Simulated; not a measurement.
# What a change of settings does to a run on TaAgO₃

The cell is the one relaxed in the Materials Project (mp-1187189); entries there can be hypothetical. The listed cell was then made from it by scaling, straining or moving an atom.

First run: DFT, PBE, PAW with the program's default frozen-core files, scalar-relativistic.

Command: `dft run input.yaml --threads 2 --pin off --max-ram 5120MiB --backend cpu --events-out ev --progress --plain --runs-dir out` The run took 18 s on 2 threads of Intel(R) Xeon(R) Processor @ 2.70GHz, on a shared host, peak memory 0.47 GiB.

```yaml
crystal:
  lattice:
    - [4.1032959011, 0.0, 0.0]
    - [0.0, 4.1032959011, 0.0]
    - [0.0, 0.0, 4.1032959011]
  atoms:
    - { symbol: Ta, position: [0.0, 0.0, 0.0] }
    - { symbol: Ag, position: [0.5, 0.5, 0.5] }
    - { symbol: O, position: [0.0, 0.0, 0.5] }
    - { symbol: O, position: [0.0, 0.5, 0.0] }
    - { symbol: O, position: [0.5, 0.0, 0.0] }
kpoints:
  mp_grid: { grid: [6, 6, 6] }
scf:
  occupations: { method: fermi_dirac, width: 0.02 }
hamiltonian:
  xc: pbe
  pseudopotentials: { kind: paw }
output:
  forces: true
  stress: true
  efg: { contact_densities: true }
relax:
  f_tol: 0.005
  max_steps: 80
  cell: {}
```

Result: converged; relaxed volume 12.734 Å³/atom; 42 SCF iterations in all.

No spin–orbit coupling, which matters for the heavy atoms here.

The input is then changed:

```diff
@@ -25,3 +25,4 @@
   max_steps: 80
   cell: {}
+accuracy: high
```

**Question.** Predict the outcome of the changed run.

**Answer.** It converged; energy at zero smearing 0.0 meV/atom from the first run; relaxed volume 12.734 Å³/atom; 40 SCF iterations in all.
